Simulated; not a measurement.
## A vibration from a frozen displacement in Co₂Ge

Computed with DFT PBEsol, scalar-relativistic, plane waves, PAW. The runs took a 420 eV cutoff, a Γ-centred 12×12×10 mesh and Gaussian smearing (0.15 eV). No spin polarisation. A magnetic state may lie lower. Energies are free energies at this smearing, counted from the undisturbed cell; pressure is positive in compression.

The starting cell (relaxed at this level; with this scan's settings it stands at 0.1 GPa; it needn't be the usual structure):

```
Co Ge
1.0
     3.94742    0.00000    0.00000
    -1.97371    3.41856    0.00000
     0.00000    0.00000    4.93151
Co Ge
4 2
Direct
  0.66667 0.33333 0.25000
  0.00000 0.00000 0.50000
  0.00000 0.00000 0.00000
  0.33333 0.66667 0.75000
  0.33333 0.66667 0.25000
  0.66667 0.33333 0.75000
```

Atom 2 (Co) is moved by x along the Cartesian unit vector (0.707, -0.707, 0.000); the cell and all other atoms stay fixed. The cell's volume is 66.55 Å³; the moved atoms weigh 58.933 u together and the others 322.060 u.

```
  x (Å)  ΔE (meV/cell) total force on the moved atoms along the move (eV/Å) pressure (GPa)
-0.1000          33.47                                                0.6762          0.4506
-0.0333           3.68                                                0.2210          0.1063
 0.0000           0.00                                                0.0000          0.0634
 0.0667          14.80                                               -0.4459          0.2355
```

What frequency belongs to this motion?

The force constant is k = −dF/dx = 6.654 eV/Å², from the parabola through x = -0.0333, 0 and 0.0667. In every cell the moved atoms swing against the rest, so the mass is μ = m₁m₂/(m₁ + m₂) = 49.817 u, and ν̃ = 521.5 cm⁻¹ × √(|k|/μ) = 191 cm⁻¹. The pattern needn't be a normal mode: ν̃² is then a weighted mean of the squared nonzero frequencies at the zone centre of this cell, so it lies between the lowest and the highest of them.

How far does the harmonic law reach?

At x = -0.100 Å, kx²/2 = 33.27 meV against the computed 33.47 meV (+0.6 %): the well is still close to harmonic there.

In a metal these slopes depend on the k mesh and the smearing.

Cost: 4 runs of about 6.1 core-minutes in all, on Intel Xeon 6975P-C (Granite Rapids) (shared hosts).